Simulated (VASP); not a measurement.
# Settings for AgBr: self-consistent run

AgBr, I4mm (no. 107), 2 atoms in the cell. PBE; PAW potentials Ag, Br (PBE set). VASP 6.6.1. The cell is changed on purpose: last atom moved by 0.04 Å along z, cell strained by +1.0% along z.

Wanted: stress within 0.2 GPa.

What the run is for: stress.

POSCAR:
```
AgBr
1.0
    0.0000000000      2.8701500000      2.8988515000
    2.8701500000      0.0000000000      2.8988515000
    2.8701500000      2.8701500000      0.0000000000
Ag Br
1 1
Direct
    0.0000000000      0.0000000000      0.0000000000
    0.5069682800      0.5069682800      0.4930317200
```

The series start from Plane-wave cutoff (eV): 320; k-point mesh: 7 × 7 × 7; Bands in all (NBANDS): 19; Aspherical gradient terms in the spheres (LASPH): yes; Electronic threshold (eV): 1e-6. Each series keeps the choices made before it, and each single choice may use up half of a tolerance.

## Plane-wave cutoff (eV)

| Plane-wave cutoff (eV) | Stress, largest deviation (GPa) | SCF iterations |
|---|---|---|
| 200 | 20.45 | 12 |
| 250 | 1.13 | 12 |
| 290 | 0.03 | 12 |
| 320 | 0.31 | 12 |
| 380 | 0.31 | 12 |
| 440 | 0.03 | 12 |
| 520 | 0.00 | 12 |
| 620 (reference) | 0.00 | 12 |

## k-point mesh

| k-point mesh | Stress, largest deviation (GPa) | SCF iterations | Time (s) |
|---|---|---|---|
| 2 × 2 × 2 | 6.65 | 12 | 4.5 |
| 3 × 3 × 3 | 0.85 | 12 | 5.8 |
| 4 × 4 × 4 | 0.27 | 12 | 8.8 |
| 5 × 5 × 5 | 0.06 | 12 | 11 |
| 7 × 7 × 7 | 0.01 | 12 | 20 |
| 8 × 8 × 8 | 0.00 | 12 | 28 |
| 10 × 10 × 10 | 0.00 | 12 | 55 |
| 13 × 13 × 13 (reference) | 0.00 | 12 | 93 |

## Bands in all (NBANDS)

| Bands in all (NBANDS) | Stress, largest deviation (GPa) | SCF iterations | Time (s) |
|---|---|---|---|
| 10 | 0.01 | 12 | 5.9 |
| 11 | 0.00 | 12 | 6.6 |
| 13 | 0.01 | 12 | 8.9 |
| 15 | 0.00 | 12 | 21 |
| 19 | 0.00 | 12 | 11 |
| 29 (reference) | 0.00 | 12 | 18 |

## Aspherical gradient terms in the spheres (LASPH)

| Aspherical gradient terms in the spheres (LASPH) | Stress, largest deviation (GPa) | SCF iterations | Time (s) |
|---|---|---|---|
| yes | 0.00 | 12 | 5.9 |
| no | 0.00 | 12 | 7.4 |

## Electronic threshold (eV)

| Electronic threshold (eV) | Stress, largest deviation (GPa) | SCF iterations |
|---|---|---|
| 0.001 | 1.13 | 8 |
| 0.0001 | 0.00 | 9 |
| 1e-5 | 0.01 | 11 |
| 1e-6 | 0.01 | 12 |
| 1e-7 | 0.00 | 13 |
| 1e-8 (reference) | 0.00 | 16 |

## Question

The rows run from the loosest to the tightest (no order: aspherical gradient terms in the spheres). For each series: choose the loosest value from which every tighter one stays within half of the tolerance; where there is no order, keep the first row unless others stay within half of the tolerance and take at least 30 % less time, and then take the fastest.

## Answer

- Plane-wave cutoff (eV): 440
- k-point mesh: 5 × 5 × 5
- Bands in all (NBANDS): 10
- Aspherical gradient terms in the spheres (LASPH): yes
- Electronic threshold (eV): 0.0001

## All choices together

| Input | Stress, largest deviation (GPa) | Time (s) |
|---|---|---|
| the program's defaults (naive) | 0.83 | 1.5 |
| chosen settings | 0.04 | 10 |
| reference settings throughout | 0.00 | 416 |

The tolerance is met.

Values of the reference run: Stress: 1.895, 0, 0, 0, 1.895, 0, 0, 0, 1.638 GPa.

## The input

INCAR:
```
SYSTEM = AgBr
GGA      = PE             ! functional
ISMEAR   = 0              ! smearing method
SIGMA    = 0.03           ! smearing width, eV
LWAVE    = .FALSE.        ! write WAVECAR
LCHARG   = .FALSE.        ! write CHGCAR
ISIF     = 2              ! what is computed and relaxed
PREC     = Accurate       ! precision mode
LASPH    = .TRUE.         ! aspherical terms in the spheres
LREAL    = .FALSE.        ! projectors in reciprocal space
ALGO     = Normal         ! electronic algorithm
EDIFF    = 1E-4           ! SCF threshold, eV
NELM     = 120            ! most SCF steps
GGA_COMPAT= .FALSE.      
ENCUT    = 440            ! plane-wave cutoff, eV
EFERMI   = MIDGAP       
NBANDS   = 10             ! bands
```

KPOINTS:
```
Automatic mesh
0
Gamma
  5 5 5
  0 0 0
```

Commands:
```
cat potpaw_PBE.64/Ag/POTCAR potpaw_PBE.64/Br/POTCAR > POTCAR
mpirun -np 1 vasp_std > vasp.out
```

The chosen input took VASP 6.6.1 10 s on 1 core (AMD EPYC 7R13 (Zen 3)), a shared host.

## An input that fails: too few electronic steps

The electronic loop stops at its limit of 4 steps.

Changes against the starting input:
```
- NELM = 120
+ NELM = 4
```
